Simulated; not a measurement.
# NbB2 (P6/mmm): notebook, part 2 of 2

The steps go on from the part before.

**5. Single point, LDA, 8.91 Å³/atom (volume scaled by 0.98)**

input.yaml reads:

```yaml
crystal:
  lattice:
    - [3.0652879665, 0.0, 0.0]
    - [-1.5326439833, 2.654617249, 0.0]
    - [0.0, 0.0, 3.283811412]
  atoms:
    - { symbol: Nb, position: [0.0, 0.0, 0.0] }
    - { symbol: B, position: [0.6666666667, 0.3333333333, 0.5] }
    - { symbol: B, position: [0.3333333333, 0.6666666667, 0.5] }
hamiltonian:
  xc: lda
  pseudopotentials: { kind: paw }
kpoints:
  mp_grid: { grid: [10, 10, 8] }
scf:
  occupations: { method: fermi_dirac, width: 0.05 }
output:
  forces: true
  stress: true
  eigenvalues: true
```

The run is started by

```bash
$ dft run input.yaml --threads 2 --pin off --max-ram 5632MiB --backend cpu --events-out ev --progress --plain --runs-dir out
```

Wall time 0.83 s (2 threads of Arm Neoverse V2, shared host); peak memory 0.29 GiB.

It converged, with:

```yaml
Free_energy: -4744.5000 eV
Pressure: 1.2 GPa
Band_gap_on_the_k_mesh: none (metal or under the smearing width)
```

Caveat: the PAW data sets come from PBE, with cores solved anew for the run's functional, which leaves a small shift of forces and pressure.

**6. Single point, LDA, 9.09 Å³/atom**

Changes to input.yaml since step 5:

```diff
@@ -2,5 +2,5 @@
   lattice:
-    - [3.0652879665, 0.0, 0.0]
-    - [-1.5326439833, 2.654617249, 0.0]
-    - [0.0, 0.0, 3.283811412]
+    - [3.086, 0.0, 0.0]
+    - [-1.543, 2.6725543961, 0.0]
+    - [0.0, 0.0, 3.306]
   atoms:
```

Potentials or basis: built-in PAW.

The run is started by

```bash
$ dft run input.yaml --threads 2 --pin off --max-ram 5632MiB --backend cpu --events-out ev --progress --plain --runs-dir out
```

Wall time 0.94 s (2 threads of Arm Neoverse V2, shared host); peak memory 0.29 GiB.

The run converged. Its results:

| Quantity | Value |
| --- | --- |
| Free energy | -4744.4932 eV |
| Pressure | -5.0 GPa |
| Band gap on the k mesh | none (metal or under the smearing width) |

Caveat: the PAW data sets come from PBE, with cores solved anew for the run's functional, which leaves a small shift of forces and pressure.

**7. Single point, LDA, 9.27 Å³/atom (volume scaled by 1.02)**

Changes to input.yaml since step 6:

```diff
@@ -2,5 +2,5 @@
   lattice:
-    - [3.086, 0.0, 0.0]
-    - [-1.543, 2.6725543961, 0.0]
-    - [0.0, 0.0, 3.306]
+    - [3.1064376817, 0.0, 0.0]
+    - [-1.5532188409, 2.6902539476, 0.0]
+    - [0.0, 0.0, 3.3278946778]
   atoms:
```

The run is started by

```bash
$ dft run input.yaml --threads 2 --pin off --max-ram 5632MiB --backend cpu --events-out ev --progress --plain --runs-dir out
```

Wall time 0.87 s (2 threads of Arm Neoverse V2, shared host); peak memory 0.29 GiB.

Results (log left out):

- Free energy: -4744.4664 eV
- Pressure: -10.6 GPa
- Band gap on the k mesh: none (metal or under the smearing width)

Caveat: the PAW data sets come from PBE, with cores solved anew for the run's functional, which leaves a small shift of forces and pressure.

**8. Single point, LDA, 9.45 Å³/atom (volume scaled by 1.04)**

Changes to input.yaml since step 7:

```diff
@@ -2,5 +2,5 @@
   lattice:
-    - [3.1064376817, 0.0, 0.0]
-    - [-1.5532188409, 2.6902539476, 0.0]
-    - [0.0, 0.0, 3.3278946778]
+    - [3.1266099202, 0.0, 0.0]
+    - [-1.5633049601, 2.7077236186, 0.0]
+    - [0.0, 0.0, 3.349504989]
   atoms:
```

The run is started by

```bash
$ dft run input.yaml --threads 2 --pin off --max-ram 5632MiB --backend cpu --events-out ev --progress --plain --runs-dir out
```

It took 0.85 s on 2 threads of Arm Neoverse V2, shared host; peak memory 0.29 GiB.

Results (log left out):

- Free energy: -4744.4215 eV
- Pressure: -15.7 GPa
- Band gap on the k mesh: none (metal or under the smearing width)

Caveat: the PAW data sets come from PBE, with cores solved anew for the run's functional, which leaves a small shift of forces and pressure.

**9. Single point, LDA, 9.63 Å³/atom (volume scaled by 1.06)**

Changes to input.yaml since step 8:

```diff
@@ -2,5 +2,5 @@
   lattice:
-    - [3.1266099202, 0.0, 0.0]
-    - [-1.5633049601, 2.7077236186, 0.0]
-    - [0.0, 0.0, 3.349504989]
+    - [3.14652517, 0.0, 0.0]
+    - [-1.573262585, 2.7249707309, 0.0]
+    - [0.0, 0.0, 3.3708399909]
   atoms:
```

Potentials or basis: built-in PAW.

The run is started by

```bash
$ dft run input.yaml --threads 2 --pin off --max-ram 5632MiB --backend cpu --events-out ev --progress --plain --runs-dir out
```

Wall time 0.88 s (2 threads of Arm Neoverse V2, shared host); peak memory 0.29 GiB.

It converged, with:

```yaml
Free_energy: -4744.3602 eV
Pressure: -20.3 GPa
Band_gap_on_the_k_mesh: none (metal or under the smearing width)
```

Caveat: the PAW data sets come from PBE, with cores solved anew for the run's functional, which leaves a small shift of forces and pressure.

**10. Equation of state, LDA**

No new run: the results of the series are fitted here.

Results:

```yaml
Equilibrium_volume: 8.94 Å³/atom
Bulk_modulus_at_fixed_shape_and_positions: 314 GPa
Pressure_derivative_of_the_bulk_modulus: 4.0
```

Energy against volume, from the lowest point:
```tsv
volume (Å³/atom)	energy (meV/atom)
8.543	18.44
8.725	5.14
8.907	0.00
9.089	2.25
9.271	11.19
9.452	26.16
9.634	46.59
```

Caveat: the cell was scaled at fixed shape and fractional positions, which overstates the stiffness of a crystal with free parameters, most of all of layers and chains.

**11. Band structure, r2SCAN**

input.yaml reads:

```yaml
crystal:
  lattice:
    - [3.086, 0.0, 0.0]
    - [-1.543, 2.6725543961, 0.0]
    - [0.0, 0.0, 3.306]
  atoms:
    - { symbol: Nb, position: [0.0, 0.0, 0.0] }
    - { symbol: B, position: [0.6666666667, 0.3333333333, 0.5] }
    - { symbol: B, position: [0.3333333333, 0.6666666667, 0.5] }
hamiltonian:
  xc: r2scan
  pseudopotentials: { kind: paw }
kpoints:
  mp_grid: { grid: [10, 10, 8] }
  band_path:
    path:
      - [[0.0, 0.0, 0.0], [0.5, 0.0, 0.0], [0.3333333333, 0.3333333333, 0.0], [0.0, 0.0, 0.0], [0.0, 0.0, 0.5], [0.5, 0.0, 0.5], [0.3333333333, 0.3333333333, 0.5], [0.0, 0.0, 0.5]]
      - [[0.5, 0.0, 0.5], [0.5, 0.0, 0.0]]
      - [[0.3333333333, 0.3333333333, 0.0], [0.3333333333, 0.3333333333, 0.5]]
    npoints: 14
scf:
  occupations: { method: fermi_dirac, width: 0.05 }
  n_extra_bands: 7
output:
  forces: true
  stress: true
  eigenvalues: true
  fatbands: false
  write_density: true
  write_potential: true
  elf: true
  volumetric_format: npy
```

The run is started by

```bash
$ dft run input.yaml --threads 2 --pin off --max-ram 5632MiB --backend cpu --events-out ev --progress --plain --runs-dir out
```

Run time: 3.4 s. Hardware: 2 threads of Arm Neoverse V2, shared host; peak memory 0.39 GiB.

The run converged. Its results:

```yaml
Free_energy: -4878.9983 eV
Pressure: 4.8 GPa
Band_gap_on_the_k_mesh: none (metal or under the smearing width)
```

Stress tensor (GPa, compression positive):
```
4.91 0.00 0.00
0.00 4.91 0.00
0.00 0.00 4.54
```

Levels at the corners of the path, in eV from the Fermi level:
| point | band 6 | band 7 | band 8 | band 9 | band 10 | band 11 | band 12 | band 13 |
| --- | --- | --- | --- | --- | --- | --- | --- | --- |
| Γ | -4.56 | -4.56 | -4.50 | -3.43 | 1.37 | 1.37 | 3.39 | 3.39 |
| M | -10.59 | -5.57 | -4.70 | -4.53 | 0.36 | 1.82 | 2.77 | 3.42 |
| K | -9.85 | -9.00 | -4.04 | -4.04 | 0.05 | 0.05 | 1.24 | 7.82 |
| Γ | -4.56 | -4.56 | -4.50 | -3.43 | 1.37 | 1.37 | 3.39 | 3.39 |
| A | -9.15 | -2.07 | -2.07 | -1.85 | -1.85 | -1.21 | -1.21 | 0.75 |
| L | -8.80 | -6.65 | -6.18 | -3.69 | 2.33 | 3.15 | 3.70 | 5.37 |
| H | -10.93 | -6.60 | -4.63 | -4.63 | 2.40 | 4.88 | 4.88 | 5.39 |
| A | -9.15 | -2.07 | -2.07 | -1.85 | -1.85 | -1.21 | -1.21 | 0.75 |
| L | -8.80 | -6.65 | -6.18 | -3.69 | 2.33 | 3.15 | 3.70 | 5.37 |
| M | -10.59 | -5.57 | -4.70 | -4.53 | 0.36 | 1.82 | 2.77 | 3.42 |
| K | -9.85 | -9.00 | -4.04 | -4.04 | 0.05 | 0.05 | 1.24 | 7.82 |
| H | -10.93 | -6.60 | -4.63 | -4.63 | 2.40 | 4.88 | 4.88 | 5.39 |

Caveat: the PAW data sets come from PBE, with cores solved anew for the run's functional, which leaves a small shift of forces and pressure.

**12. Overview**

| task | level | cutoff (eV) | points for each segment of the path | gap on the mesh (eV) | pressure (GPa) |
| --- | --- | --- | --- | --- | --- |
| band structure | LDA | 420 | 14 | none | -5.0 |
| equation of state | LDA | 420 | - | - | - |
| band structure | r2SCAN | 500 | 14 | none | 4.8 |

Alike in all rows: potentials or basis built-in PAW; no spin polarisation; cell as given; k mesh 10 × 10 × 8; smearing fermi-dirac 0.05 eV.

Caveats: the PAW data sets come from PBE, with cores solved anew for the run's functional, which leaves a small shift of forces and pressure (some runs); the cell was scaled at fixed shape and fractional positions, which overstates the stiffness of a crystal with free parameters, most of all of layers and chains (some runs).

Total energies depend on the potentials used, so only differences within one code and one set of settings carry meaning.
